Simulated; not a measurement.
## InGaP2: opening a crack plane

InGaP2, R3m, a = 3.999 Å, c = 19.686 Å. The structure is a Materials Project entry; whether it is the stable form wasn't checked. The program: PBEsol, PAW, 420 eV, Γ-centred 8×8×2 mesh on 12 atoms, Gaussian smearing 0.05 eV; no spin polarisation. One cut on (00-1) per cell of 12 atoms is opened rigidly by x, between planes of In and P that stand 2.54 Å apart; y is the energy per area (13.849 Å², 1 eV/Å² = 16.02 J/m²).

```
x (Å) y (J/m²)
 0.00     0.000
 0.25     0.186
 0.50     0.561
 0.75         ?
 1.00     1.365
 1.50     1.989
 2.00     2.396
 3.00     2.766
 4.50     2.867
 6.00     2.884
```

**Question.** Fit the universal binding curve y = W[1 − (1 + x/l) e^(−x/l)] to the other rows, give the peak stress, and predict the missing value.

**Answer.** Least squares gives W = 2.89 J/m² and l = 0.626 Å. The stress dy/dx peaks at x = l with W/(e l) = 17.0 GPa, for rigid faces. At x = 0.75: x/l = 1.198, y = 0.973 J/m². The run gave 0.976 J/m², so the fit is 0.003 J/m² too low, within the rms miss on the fitted rows (0.008 J/m²).

Cost: 12 runs of about 11 core-minutes in all, on Arm Neoverse V1 (shared hosts).